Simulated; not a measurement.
Input and command of a calculation (plane waves; scalar-relativistic PAW potentials unless the input names others):

```yaml
crystal:
  lattice:
    - [3.8679647831, 0.0, 0.0]
    - [0.0, 3.8679647831, 0.0]
    - [0.0, 0.0, 3.8679647831]
  atoms:
    - { symbol: V, position: [0.0, 0.5, 0.5] }
    - { symbol: V, position: [0.5, 0.0, 0.5] }
    - { symbol: V, position: [0.5, 0.5, 0.0] }
    - { symbol: Pt, position: [0.0, 0.0, 0.0] }
basis:
  ecutwfc: 420
kpoints:
  mp_grid: { grid: [12, 11, 13] }
hamiltonian:
  xc: pbe
scf:
  occupations: { method: gaussian, width: 0.1 }
  max_iter: 80
output:
  forces: true
  eigenvalues: true
  stress: true
```

```bash
dft run input.yaml --threads 1 --pin off --max-ram 2560MiB --backend cpu --events-out ev --progress --plain --runs-dir out
```

Abridged log:
```
Warning: crystal.symmetry: narrowed to the stabiliser of the k-point mesh — unitary ops 48 → 8; excluded 40 operations that carry a point of the 12×11×13 mesh (shift [0, 0, 0]) off the mesh (the run samples exactly the mesh kpoints.mp_grid names, as under crystal.symmetry.detect: false, and its converged state has the mesh's symmetry, not the crystal's; ε∞, the Born charges and the force constants of a linear response (`dielectric:` by the response, `phonons.method: dfpt`) are averaged over those of the crystal's operations that the state keeps within a tolerance, where `mesh_tensors`, `unaver ...
Basis set: ecut = 420 eV, 1141 PW (Γ), exchange–correlation on 54×54×54 points (8 copies of the dense FFT grid, shifted against one another)
Bands: 35, of which v1, the nominal top of the filled ones, is band 29 counted from 1 (28 counted from 0)
Symmetry: 8 space group operations
k-points: 294 of 1716
SCF iter   1: F=—  HF=-21261.207577 eV  |F-HF|=—  |Δ(HF+E_count)|=         —  Δρ=6.00e-3  dr2=1.53e-2  ethr=1.77e-3  ⟨swp⟩=3.7  Hψ=31686  notcnv=0
SCF iter   2: F=—  HF=-21261.204996 eV  |F-HF|=—  |Δ(HF+E_count)|=   2.58e-3  Δρ=2.56e-3  dr2=4.07e-3  ethr=2.68e-5  ⟨swp⟩=1.9  Hψ=14622  notcnv=0
SCF iter   3: F=—  HF=-21261.204056 eV  |F-HF|=—  |Δ(HF+E_count)|=   9.40e-4  Δρ=7.32e-4  dr2=4.93e-4  ethr=7.14e-6  ⟨swp⟩=1.8  Hψ=12142  notcnv=0
SCF iter   4: F=—  HF=-21261.203933 eV  |F-HF|=—  |Δ(HF+E_count)|=   1.23e-4  Δρ=2.09e-4  dr2=3.43e-5  ethr=8.65e-7  ⟨swp⟩=2.0  Hψ=12260  notcnv=0
SCF iter   5: F=—  HF=-21261.203861 eV  |F-HF|=—  |Δ(HF+E_count)|=   7.20e-5  Δρ=5.48e-5  dr2=1.12e-6  ethr=6.01e-8  ⟨swp⟩=2.0  Hψ=13351  notcnv=0
SCF iter   6: F=-21261.203861 eV  HF=-21261.203861 eV  |F-HF|=2.93e-8  |Δ(HF+E_count)|=   1.61e-7  Δρ=1.20e-5  dr2=6.98e-8  ethr=1.75e-10  ⟨swp⟩=4.9  Hψ=36927  notcnv=0
SCF 1 converged in 6 iterations: F = -21261.203861 eV  dr2 = 6.98e-8
SCF converged after 6 iterations
Free energy (F): -21261.203861 eV
Harris-Foulkes:  -21261.203861 eV  (|F-HF|=2.93e-8)
Internal energy: -21261.168676 eV  (E = F + TS)
E sigma→0 (E₀):  -21261.186269 eV
Entropy (-TS):   -0.035185 eV (-8.796 meV/atom)
Fermi energy:    17.823056 eV
--- Forces (eV/Å), atoms counted from 1 ---
  atom   1  V      0.00000000     0.00000000     0.00000000
  atom   2  V      0.00000000     0.00000000     0.00000000
  atom   3  V      0.00000000     0.00000000     0.00000000
  atom   4  Pt     0.00000000     0.00000000     0.00000000
--- Stress (GPa, compression-positive) ---
       -5.912965       0.000000       0.000000
        0.000000      -5.899406       0.000000
        0.000000       0.000000      -5.779046
  P = ⅓ Tr σ = -5.8638 GPa (-58.638 kbar)
```

One setting here is unusual or wrong in general: a mesh that breaks the symmetry (kpoints.mp_grid.grid: [12, 12, 12] → [12, 11, 13]). For this cell it did little harm to the result: the run converged in 6 SCF iterations (reference: 6) with an energy at zero smearing 0.07 meV/atom below the reference's, pressure -5.86 GPa, largest force 0.000 eV/Å, no gap on the mesh. The program drops the symmetry operations that the mesh breaks, which leaves more k-points to solve, 294 here. The stress tensor, though, breaks the crystal's symmetry by up to 0.08 GPa, which comes from the mesh. A reference run from the same start on usual settings converged with pressure -5.85 GPa, largest force 0.000 eV/Å, no gap on the mesh.

Of two timed runs behind this (inputs of 4 atoms), the shorter needed 8.3 s of wall time and the longer 29 s, on one thread (processor not recorded). For example: PBE single point, 8.3 s. The program was a development build.
